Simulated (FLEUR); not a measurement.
Here is a FLEUR MaX-R8.1 (later development tree) calculation.

The input inp.xml:

```xml
<?xml version="1.0" encoding="UTF-8" standalone="no"?>
<fleurInput fleurInputVersion="0.39">
   <comment>
      HfS2                                                                                                
   </comment>
   <calculationSetup>
      <cutoffs Kmax="5.3" Gmax="16.4" GmaxXC="16.4" numbands="0"/>
      <scfLoop itmax="60" minDistance="0.00001" maxIterBroyd="15" imix="Anderson" alpha="0.05" precondParam="0.0" spinf="2.0" sdNocoIR="T"/>
      <coreElectrons ctail="T" frcor="F" kcrel="0" coretail_lmax="0"/>
      <xcFunctional name="rpbe" relativisticCorrections="F"/>
      <magnetism jspins="1"/>
      <soc l_soc="F" theta="0.0" phi="0.0" spav="F"/>
      <expertModes spex="0" secvar="F"/>
      <geometryOptimization l_f="F" forcealpha="1.0" forcemix="BFGS" epsdisp="0.00001" epsforce="0.00001"/>
      <ldaU l_linMix="F" mixParam="0.05" spinf="1.0"/>
   </calculationSetup>
   <cell>
      <bzIntegration valenceElectrons="38.0" mode="hist" fermiSmearingEnergy="0.00183747">
         <kPointListSelection listName="default-1"/>
         <!-- k-points included here -->
         <xi:include xmlns:xi="http://www.w3.org/2001/XInclude" href="kpts.xml"> </xi:include>
      </bzIntegration>
      <!-- symmetry operations included here -->
      <xi:include xmlns:xi="http://www.w3.org/2001/XInclude" href="sym.xml"> </xi:include>
      <bulkLattice scale="1.0">
         <bravaisMatrix>
            <row-1>    6.8779684857168366     0.0000000000000000     0.0000000000000000</row-1>
            <row-2>   -3.4389842428584183     5.9564954350137267     0.0000000000000000</row-2>
            <row-3>    0.0000000000000000     0.0000000000000000    11.4433545987063034</row-3>
         </bravaisMatrix>
      </bulkLattice>
   </cell>
   <atomSpecies>
      <species name="Hafnium (Hf)" element="Hf" atomicNumber="72">
         <mtSphere radius="2.59" gridPoints="857" logIncrement="0.016"/>
         <atomicCutoffs lmax="10" lnonsphr="8"/>
         <electronConfig flipSpins="F">
            <coreConfig>(1s1/2) (2s1/2) (2p1/2) (2p3/2) (3s1/2) (3p1/2) (3p3/2) (4s1/2) (3d3/2) (3d5/2) (4p1/2) (4p3/2) (4d3/2) (4d5/2)</coreConfig>
            <valenceConfig>(5s1/2) (5p1/2) (5p3/2) (6s1/2) (4f5/2) (4f7/2) (5d3/2) (5d5/2)</valenceConfig>
            <stateOccupation state="(5d3/2)" spinUp="0.400000" spinDown="0.400000"/>
            <stateOccupation state="(5d5/2)" spinUp="0.600000" spinDown="0.600000"/>
         </electronConfig>
         <energyParameters s="6" p="6" d="5" f="4"/>
         <lo type="SCLO" l="0" n="5" eDeriv="0"/>
         <lo type="SCLO" l="1" n="5" eDeriv="0"/>
         <lo type="SCLO" l="2" n="5" eDeriv="2"/>
         <lo type="SCLO" l="3" n="4" eDeriv="2"/>
      </species>
      <species name="Sulfur (S)" element="S" atomicNumber="16">
         <mtSphere radius="1.85" gridPoints="613" logIncrement="0.019"/>
         <atomicCutoffs lmax="8" lnonsphr="6"/>
         <electronConfig flipSpins="F">
            <coreConfig>(1s1/2) (2s1/2) (2p1/2) (2p3/2)</coreConfig>
            <valenceConfig>(3s1/2) (3p1/2) (3p3/2)</valenceConfig>
            <stateOccupation state="(3p1/2)" spinUp="0.666667" spinDown="0.666667"/>
            <stateOccupation state="(3p3/2)" spinUp="1.333333" spinDown="1.333333"/>
         </electronConfig>
         <energyParameters s="3" p="3" d="3" f="4"/>
         <lo type="SCLO" l="0" n="3" eDeriv="2"/>
         <lo type="SCLO" l="1" n="3" eDeriv="2"/>
         <lo type="SCLO" l="2" n="3" eDeriv="2"/>
         <lo type="SCLO" l="3" n="4" eDeriv="2"/>
      </species>
   </atomSpecies>
   <atomGroups>
      <atomGroup species="Hafnium (Hf)">
         <relPos label="                   1">.0000000000 .0000000000 .0000000000</relPos>
         <force calculate="T" relaxXYZ="TTT"/>
      </atomGroup>
      <atomGroup species="Sulfur (S)">
         <relPos label="                   2">1.000/3.000 -1.000/3.000 .2360479500</relPos>
         <relPos label="                   3">-1.000/3.000 1.000/3.000 -.2360479500</relPos>
         <force calculate="T" relaxXYZ="TTT"/>
      </atomGroup>
   </atomGroups>
   <output dos="F" band="F" slice="F">
      <checks vchk="F" cdinf="F"/>
      <bandDOS minEnergy="-.5*Htr" maxEnergy="0.5*Htr" sigma="0.015" storeEVData="T"/>
      <vacuumDOS vacdos="F" integ="F" star="F" nstars="0" locx1="0.0" locy1="0.0" locx2="0.0" locy2="0.0" nstm="0" tworkf="0.0"/>
      <unfoldingBand unfoldBand="F" supercellX="1" supercellY="1" supercellZ="1"/>
      <plotting iplot="0" polar="F">
         <plot TwoD="T" vec1="  1.0  0.0  0.0" vec2="  0.0  1.0  0.0" vec3="  0.0  0.0  1.0" zero="  0.0  0.0  0.0" file="plot"/>
      </plotting>
      <chargeDensitySlicing numkpt="0" minEigenval="0.0" maxEigenval="0.0" nnne="0" pallst="F"/>
      <specialOutput eonly="F"/>
      <moessbauerParams electricFieldGradient="T" isomerShift="T" coreHyperfine="T" valenceHyperfine="T"/>
      <magneticCircularDichroism mcd="F" energyLo="-10.0" energyUp="0.0"/>
   </output>
  <!-- We include the file relax.xml here to enable relaxations (see documentation) -->
  <xi:include xmlns:xi="http://www.w3.org/2001/XInclude" href="relax.xml"> <xi:fallback/> </xi:include>
</fleurInput>
```

Contents of crystal.txt:

```
HfS2
&input cartesian=F /
3.6396641800  0.0000000000  0.0000000000
-1.8198320900  3.1520416411  0.0000000000
0.0000000000  0.0000000000  6.0555624700
1.8897261246
1.0 1.0 1.0

3
72 0.0000000000  0.0000000000  0.0000000000
16 0.3333333333  0.6666666667  0.2360479500
16 0.6666666667  0.3333333333  0.7639520500

&kpt div1=8 div2=8 div3=5 gamma=T /
```

Contents of inp.xml (bands):

```
<?xml version="1.0" encoding="UTF-8" standalone="no"?>
<fleurInput fleurInputVersion="0.39">
   <comment>
      HfS2                                                                                                
   </comment>
   <calculationSetup>
      <cutoffs Kmax="5.3" Gmax="16.4" GmaxXC="16.4" numbands="0"/>
      <scfLoop itmax="60" minDistance="0.00001" maxIterBroyd="15" imix="Anderson" alpha="0.05" precondParam="0.0" spinf="2.0" sdNocoIR="T"/>
      <coreElectrons ctail="T" frcor="F" kcrel="0" coretail_lmax="0"/>
      <xcFunctional name="rpbe" relativisticCorrections="F"/>
      <magnetism jspins="1"/>
      <soc l_soc="F" theta="0.0" phi="0.0" spav="F"/>
      <expertModes spex="0" secvar="F"/>
      <geometryOptimization l_f="F" forcealpha="1.0" forcemix="BFGS" epsdisp="0.00001" epsforce="0.00001"/>
      <ldaU l_linMix="F" mixParam="0.05" spinf="1.0"/>
   </calculationSetup>
   <cell>
      <bzIntegration valenceElectrons="38.0" mode="hist" fermiSmearingEnergy="0.00183747">
         <kPointListSelection listName="path-1"/>
         <!-- k-points included here -->
         <xi:include xmlns:xi="http://www.w3.org/2001/XInclude" href="kpts.xml"> </xi:include>
      </bzIntegration>
      <!-- symmetry operations included here -->
      <xi:include xmlns:xi="http://www.w3.org/2001/XInclude" href="sym.xml"> </xi:include>
      <bulkLattice scale="1.0">
         <bravaisMatrix>
            <row-1>    6.8779684857168366     0.0000000000000000     0.0000000000000000</row-1>
            <row-2>   -3.4389842428584183     5.9564954350137267     0.0000000000000000</row-2>
            <row-3>    0.0000000000000000     0.0000000000000000    11.4433545987063034</row-3>
         </bravaisMatrix>
      </bulkLattice>
   </cell>
   <atomSpecies>
      <species name="Hafnium (Hf)" element="Hf" atomicNumber="72">
         <mtSphere radius="2.59" gridPoints="857" logIncrement="0.016"/>
         <atomicCutoffs lmax="10" lnonsphr="8"/>
         <electronConfig flipSpins="F">
            <coreConfig>(1s1/2) (2s1/2) (2p1/2) (2p3/2) (3s1/2) (3p1/2) (3p3/2) (4s1/2) (3d3/2) (3d5/2) (4p1/2) (4p3/2) (4d3/2) (4d5/2)</coreConfig>
            <valenceConfig>(5s1/2) (5p1/2) (5p3/2) (6s1/2) (4f5/2) (4f7/2) (5d3/2) (5d5/2)</valenceConfig>
            <stateOccupation state="(5d3/2)" spinUp="0.400000" spinDown="0.400000"/>
            <stateOccupation state="(5d5/2)" spinUp="0.600000" spinDown="0.600000"/>
         </electronConfig>
         <energyParameters s="6" p="6" d="5" f="4"/>
         <lo type="SCLO" l="0" n="5" eDeriv="0"/>
         <lo type="SCLO" l="1" n="5" eDeriv="0"/>
         <lo type="SCLO" l="2" n="5" eDeriv="2"/>
         <lo type="SCLO" l="3" n="4" eDeriv="2"/>
      </species>
      <species name="Sulfur (S)" element="S" atomicNumber="16">
         <mtSphere radius="1.85" gridPoints="613" logIncrement="0.019"/>
         <atomicCutoffs lmax="8" lnonsphr="6"/>
         <electronConfig flipSpins="F">
            <coreConfig>(1s1/2) (2s1/2) (2p1/2) (2p3/2)</coreConfig>
            <valenceConfig>(3s1/2) (3p1/2) (3p3/2)</valenceConfig>
            <stateOccupation state="(3p1/2)" spinUp="0.666667" spinDown="0.666667"/>
            <stateOccupation state="(3p3/2)" spinUp="1.333333" spinDown="1.333333"/>
         </electronConfig>
         <energyParameters s="3" p="3" d="3" f="4"/>
         <lo type="SCLO" l="0" n="3" eDeriv="2"/>
         <lo type="SCLO" l="1" n="3" eDeriv="2"/>
         <lo type="SCLO" l="2" n="3" eDeriv="2"/>
         <lo type="SCLO" l="3" n="4" eDeriv="2"/>
      </species>
   </atomSpecies>
   <atomGroups>
      <atomGroup species="Hafnium (Hf)">
         <relPos label="                   1">.0000000000 .0000000000 .0000000000</relPos>
         <force calculate="T" relaxXYZ="TTT"/>
      </atomGroup>
      <atomGroup species="Sulfur (S)">
         <relPos label="                   2">1.000/3.000 -1.000/3.000 .2360479500</relPos>
         <relPos label="                   3">-1.000/3.000 1.000/3.000 -.2360479500</relPos>
         <force calculate="T" relaxXYZ="TTT"/>
      </atomGroup>
   </atomGroups>
   <output dos="F" band="T" slice="F">
      <checks vchk="F" cdinf="F"/>
      <bandDOS minEnergy="-.5*Htr" maxEnergy="0.5*Htr" sigma="0.015" storeEVData="T"/>
      <vacuumDOS vacdos="F" integ="F" star="F" nstars="0" locx1="0.0" locy1="0.0" locx2="0.0" locy2="0.0" nstm="0" tworkf="0.0"/>
      <unfoldingBand unfoldBand="F" supercellX="1" supercellY="1" supercellZ="1"/>
      <plotting iplot="0" polar="F">
         <plot TwoD="T" vec1="  1.0  0.0  0.0" vec2="  0.0  1.0  0.0" vec3="  0.0  0.0  1.0" zero="  0.0  0.0  0.0" file="plot"/>
      </plotting>
      <chargeDensitySlicing numkpt="0" minEigenval="0.0" maxEigenval="0.0" nnne="0" pallst="F"/>
      <specialOutput eonly="F"/>
      <moessbauerParams electricFieldGradient="T" isomerShift="T" coreHyperfine="T" valenceHyperfine="T"/>
      <magneticCircularDichroism mcd="F" energyLo="-10.0" energyUp="0.0"/>
   </output>
  <!-- We include the file relax.xml here to enable relaxations (see documentation) -->
  <xi:include xmlns:xi="http://www.w3.org/2001/XInclude" href="relax.xml"> <xi:fallback/> </xi:include>
</fleurInput>
```

Potentials or basis: all-electron, FLAPW.

The run is started by

```bash
$ inpgen -f crystal.txt -profile fastHighL
$ # inp.xml edited to the form shown
$ fleur_MPI
$ fleur_MPI   # second run, on inp.xml (bands)
```

(1) Estimate the band gap along the path.

(2) Estimate the band gap on the k mesh.

## Answers

(1) 1.23 eV, indirect (least direct gap 2.03 eV).

(2) 1.25 eV, indirect (least direct gap 1.97 eV).

Caveat: spin-orbit coupling is left out, which moves the levels of the heavy elements.

**Experimental background.**

From “Stress-Tuned Optical Transitions in Layered 1T-MX2 (M=Hf, Zr, Sn; X=S, Se) Crystals”, 2022, pmc:9565717, for a bulk crystal of HfS2: band gap 1.96 eV (indirect).

Against the measured gap of HfS2, 1.96 eV (indirect; quoted in “Stress-Tuned Optical Transitions in Layered 1T-MX2 (M=Hf, Zr, Sn; X=S, Se) Crystals”, 2022, pmc:9565717), the calculated 1.23 eV is off by -0.73 eV. Spin-orbit coupling on Hf is left out. The value is that of revPBE, without temperature or zero-point motion. Semilocal functionals fall short of measured gaps as a rule. The cell is a database's relaxed one, not the measured one, which moves gaps too.

The revPBE band structure behind this (3 atoms in its input) took 5 min of wall time on one thread of Intel Xeon 6975P-C (Granite Rapids). Command: `inpgen -f crystal.txt -profile fastHighL; fleur_MPI; fleur_MPI (bands)`. The host was shared, so the time is rough.
